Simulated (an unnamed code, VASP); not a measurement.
YN: VASP beside the unnamed code

```
Y N
1.0
    -0.77098    2.12019    2.12019
     2.12019   -0.77098    2.12019
     2.12019    2.12019   -0.77098
Y N
1 1
Direct
  0.00000 0.00000 0.00000
  0.50000 0.50000 0.50000
```

Alike in both runs: task single point; functional PBE; k mesh 14 × 14 × 14; occupations gaussian, width 0.03 eV; no spin polarisation.

```csv
,VASP,unnamed code
version,VASP 6.6.1,unnamed code
potentials or method,"VASP PAW PBE potentials, release 64 (Y_sv, N)","scalar-relativistic, plane waves, PAW"
plane-wave cutoff (eV),520,420
valence electrons in the cell,16,16
```

The unnamed code gave:

- gap on the k mesh at the Fermi level (eV): none
- pressure (GPa): -6.8
- largest component of the traceless stress (GPa): 7.46

**Question.** Estimate VASP's values.

**Answer.** gap on the k mesh at the Fermi level (eV): none; pressure (GPa): -6.9; largest component of the traceless stress (GPa): 7.48.

A gap of «none» marks a metal or a gap that the smearing closes.

Run times:

|  | VASP | unnamed code |
| --- | --- | --- |
| wall time | not given | 6.3 s |
| run on | 1 core | 1 thread |
| processor | AMD EPYC 9R45 (Zen 5) | Arm Neoverse V1 |
| launch command | `mpirun -np 1 vasp_std > vasp.out` | `dft run input.yaml --threads 1 --pin off --max-ram 2560MiB --backend cpu --events-out ev --progress --plain --runs-dir out` |

Each time is that of a single run on a shared host, so it is rough. A run may also have computed things that aren't shown. The unnamed code was a development build. These times show the scale of the cost.
